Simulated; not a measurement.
## Al: the effect of target pressure

The system is Al.

```
CELL_PARAMETERS angstrom
-1.59122 1.59122 1.59122
1.59122 -1.59122 1.59122
1.59122 1.59122 -1.59122
ATOMIC_POSITIONS crystal
Al 0.00000 0.00000 0.00000
```

This isn't the form of Al at room conditions, which is fcc.

Alike in all runs:

| Quantity | Value |
| --- | --- |
| Program | unnamed code |
| Task | relaxation of cell and atoms |
| Functional | PBEsol |
| Potentials or basis | all-electron LAPW, scalar-relativistic |
| Basis error allowed | 0.001 eV/atom |
| k mesh | 12 × 12 × 12 |
| Occupations | fermi-dirac, width 0.05 eV |
| Spin | no spin polarisation |

Each run relaxes the cell or the atoms first.

```tsv
target pressure	relaxed volume (Å³/atom)
0 GPa	16.59
5 GPa	15.62
10 GPa	14.87
20 GPa	?
30 GPa	12.97
```

Problem. What does the run with target pressure 20 GPa give?

Solution. Relaxed volume 13.78 Å³/atom.

Worked out: In Murnaghan's law V^(-B') rises as a straight line in P. The other rows fit best with B' = 3.8, V0 = 16.59 Å³/atom and B0 = 74 GPa, which gives 13.77 Å³/atom at 20 GPa, against the run's 13.78.

Caveats: the volume moved by over 15 % (some runs).

Timing: 5 timed runs behind this (PBEsol cell relaxation) took 3.4 to 5.7 s of wall time each (median 4.3 s), on one thread of Arm Neoverse V2. Launch command: `dft run input.yaml --threads 1 --pin off --max-ram 3072MiB --backend cpu --events-out ev --progress --plain --runs-dir out`. The hosts were shared, and the program was a development build.
